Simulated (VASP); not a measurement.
ZrO2:

```xyz
6
Lattice="3.5961 0.0000 0.0000 0.0000 3.5961 0.0000 0.0000 0.0000 5.1770" Properties=species:S:1:pos:R:3 pbc="T T T"
Zr    1.7980    1.7980    2.5885
Zr    0.0000    0.0000    0.0000
O     1.7980    0.0000    4.1261
O     1.7980    0.0000    1.5376
O     0.0000    1.7980    3.6394
O     0.0000    1.7980    1.0509
```

```yaml
Program: VASP 6.6.1
Task: relaxation of cell and atoms
Functional: PBE
Potentials_or_basis: VASP PAW PBE potentials, release 64 (Zr_sv_GW, O_GW)
Cutoff: 630 eV
k_mesh: 7 × 7 × 5
Occupations: fermi-dirac, width 0.05 eV
Spin: no spin polarisation
```

At the start: pressure 4.9 GPa; volume 11.16 Å³/atom.

Question: How do energy, volume and symmetry change on relaxing?

Answer: Over 12 steps the energy falls by 5.9 meV/atom and the volume is 11.51 Å³/atom (+3.1 %); space group P4_2/nmc (No. 137, to 0.05 Å).

The path:
```
step  energy change (eV)  largest force (eV/Å)  pressure (GPa)  volume (Å³)
   1              0.0000                0.0361            4.85        66.95
   2              0.0158                0.2527           -6.10        70.28
   3             -0.0210                0.1320           -0.11        68.36
   4             -0.0244                0.1234           -0.08        68.43
   5             -0.0293                0.1035            0.06        68.61
   6             -0.0260                0.0501            0.52        68.96
   7             -0.0302                0.0916            0.17        68.71
   8             -0.0324                0.0687            0.11        68.80
   9             -0.0355                0.0031           -0.09        69.08
  10             -0.0355                0.0011           -0.09        69.09
  11             -0.0355                0.0017           -0.10        69.10
  12             -0.0355                0.0026            0.03        69.06
```

Final structure:
```
Zr O
1.0
     3.61846    0.00000    0.00000
     0.00000    3.61846    0.00000
     0.00000    0.00000    5.27421
Zr O
2 4
Cartesian
  1.8092 1.8092 2.6371
  0.0000 3.6185 0.0000
  1.8092 0.0000 4.2534
  1.8092 0.0000 1.6163
  0.0000 1.8092 3.6579
  0.0000 1.8092 1.0208
```

The PBE cell relaxation behind this (6 atoms in its input) took 9.4 min (wall time) on one MPI rank of Intel Xeon 6975P-C (Granite Rapids). Command: `mpirun -np 1 vasp_std > vasp.out`. The host was shared with other jobs, which can slow a run.
